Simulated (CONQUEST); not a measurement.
**GeS in CONQUEST: convergence with k mesh**

Crystal: GeS.

```
Ge S
1.0
     3.64600    0.00000    0.00000
     0.00000    4.29900    0.00000
     0.00000    0.00000   10.48100
Ge S
4 4
Direct
  0.74456 0.86258 0.86984
  0.27296 0.36591 0.62134
  0.74180 0.62082 0.37856
  0.26578 0.13351 0.12115
  0.73445 0.52728 0.16008
  0.23221 0.01210 0.35227
  0.73255 0.99958 0.64099
  0.27004 0.51277 0.84177
```

The cell isn't the ideal one: atoms moved at random.

```yaml
Program: CONQUEST 1.3
Task: convergence study
Functional: PBEsol
Potentials_or_basis: PseudoDojo NC PBEsol, SZP, grid cutoff 120 Ha
k_mesh: 1 × 1 × 1
Occupations: fermi-dirac, width 0.05 eV
Spin: no spin polarisation
```

These are the settings of the first run; the series varies k mesh, with any setting tied to it.

Hardware: 1 thread of Intel(R) Xeon(R) CPU @ 2.60GHz (Ice Lake), with other jobs on the host.

```csv
k mesh,"energy less the tightest run, at zero smearing (meV/atom)",pressure (GPa),largest force (eV/Å),gap on the mesh (eV),SCF cycles,CPU time (s),peak memory (GiB)
1 × 1 × 1,1073.70,19.22,4.920,0.710,12,35,0.81
2 × 2 × 1,153.43,5.87,1.476,0.963,12,37,0.81
3 × 2 × 1,62.65,4.95,1.661,0.987,11,34,0.81
3 × 3 × 1,70.47,5.27,1.680,0.968,11,35,0.81
4 × 4 × 2,0.21,4.28,1.877,1.026,12,46,0.81
5 × 5 × 2,2.44,4.30,1.896,1.025,12,50,0.81
6 × 5 × 2,3.22,4.33,1.902,1.025,12,54,0.81
7 × 6 × 3,0.08,4.24,1.914,1.011,12,64,0.81
9 × 8 × 3,0.32,4.25,1.915,1.028,12,83,0.81
11 × 9 × 4,0.00,4.24,1.917,1.012,12,130,0.8
```

Against the tightest run, the energy stays within 1 meV/atom from 7 × 6 × 3 on; the pressure stays within 0.1 GPa from 4 × 4 × 2 on; the largest force stays within 0.005 eV/Å from 7 × 6 × 3 on. Not settled before the last step: the gap on the mesh (to 0.01 eV). Meshes of other sizes hit other points, so gaps and Fermi surfaces needn't settle smoothly. The tightest run that finished is the yardstick and may itself not be fully converged.

Caveat, for the tightest run too: the atomic basis is small; an odd mesh through Γ misses points on the zone boundary, where band edges often lie; the basis of atomic orbitals isn't converged, which shifts pressures, moduli and gaps.
